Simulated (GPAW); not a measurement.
The system is HfO2.

```xyz
3
Lattice="0.0000 2.5575 2.5575 2.5575 0.0000 2.5575 2.5575 2.5575 0.0000" Properties=species:S:1:pos:R:3 pbc="T T T"
Hf    0.0000    0.0000    0.0000
O     3.8363    3.8363    3.8363
O     1.2788    1.2788    1.2788
```

Measurements of this composition are mostly on another form, of space group No. 14.

| Quantity | Value |
| --- | --- |
| Program | GPAW 26.7.0 |
| Task | relaxation of cell and atoms |
| Functional | PBEsol |
| Dispersion | D3(BJ) |
| Potentials or basis | PAW data sets generated in the run's folder for this functional |
| Cutoff | 800 eV |
| Basis | pw |
| k mesh | 9 × 9 × 9 |
| Occupations | fermi-dirac, width 0.05 eV |
| Spin | no spin polarisation |

At the start: pressure -13.6 GPa; volume 11.15 Å³/atom.

**Question.** Where does the relaxation end?

**Answer.** Over 4 steps the energy falls by 25.7 meV/atom and the volume is 10.56 Å³/atom (-5.3 %); space group Fm-3m (No. 225, to 0.05 Å).

Step by step:
```
step  energy change (eV)  largest force (eV/Å)  pressure (GPa)  volume (Å³)
   1              0.0000                0.0000          -13.56        33.46
   2             -0.0334                0.0000          -10.50        33.01
   3             -0.0768                0.0000            0.75        31.60
   4             -0.0771                0.0000           -0.04        31.68
```

Final structure:
```xyz
3
Lattice="0.0000 2.5115 2.5115 2.5115 0.0000 2.5115 2.5115 2.5115 0.0000" Properties=species:S:1:pos:R:3 pbc="T T T"
Hf    0.0000    0.0000    0.0000
O     3.7673    3.7673    3.7673
O     1.2558    1.2558    1.2558
```

Caveat: the real-space grid changes only in steps as the cell moves.

Time and hardware: the PBEsol+D3(BJ) cell relaxation behind this (3 atoms in its input) took 71 s of wall time on one thread of Intel Xeon Platinum 8488C (Sapphire Rapids). The host was shared with other jobs.
